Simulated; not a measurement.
## Y3Sn: what symmetry allows forces and stress to be

```xyz
4
Lattice="-2.4127 2.4127 5.3462 2.4127 -2.4127 5.3462 2.4127 2.4127 -5.3462" Properties=species:S:1:pos:R:3 pbc="T T T"
Y     0.0000    2.4127    2.6670
Y     2.4127    0.0000    2.6670
Y     0.0000    0.0000    5.3102
Sn    0.0000    0.0000    0.0484
```

These are results of DFT PBE, scalar-relativistic, plane waves, PAW, not measurements.

Plane waves to 420 eV, a k mesh through Γ of 12×12×12 on the computed 4-atom cell and Gaussian smearing (0.10 eV); no spin polarisation.

This distorted cell has space group I4mm, with 8 operations.

Question: Without a calculation: in which directions can each atom feel a force?

Answer: A force must be left unchanged by every operation that keeps its atom in place, so it lies in the space that those operations leave fixed. Atoms that the group maps onto each other feel forces of one size.
| atom | site symmetry | operations at the site | equivalent to atom | allowed force (Cartesian) |
| --- | --- | --- | --- | --- |
| Y1 | 2mm. | 4 | 1 | along (0.00, 0.00, 1.00) |
| Y2 | 2mm. | 4 | 1 | along (0.00, 0.00, 1.00) |
| Y3 | 4mm | 8 | 3 | along (0.00, 0.00, 1.00) |
| Sn4 | 4mm | 8 | 4 | along (0.00, 0.00, 1.00) |

That leaves 3 independent force components of 12, tied by 1 condition that the forces sum to zero, so 2 remain. A relaxation in this cell that keeps the symmetry moves the atoms in these directions alone.

Question: And the stress tensor?

Answer: It must be invariant under the point group, which leaves 2 independent components: yz, xz, xy vanish; xx = yy.

Question: Do the computed values obey this?

Answer: Yes. Forces (eV/Å):
```
Y1   0.000  0.000 -0.049
Y2   0.000  0.000 -0.049
Y3   0.000  0.000  0.235
Sn4  0.000  0.000 -0.138
```

Stress (GPa, compression positive, xx yy zz yz xz xy): -3.93 -3.93 -2.70 0.00 0.00 0.00. The program imposes the same operations on density, forces and stress, so this confirms the analysis and is no independent test of the calculation.

Cost: the PBE single point behind this (4 atoms in its input) took 81 s (wall time) on one thread (processor not recorded). Launch command: `dft run input.yaml --threads 1 --pin off --max-ram 1331MiB --backend cpu --events-out ev --progress --plain --runs-dir out`. The program was a development build.
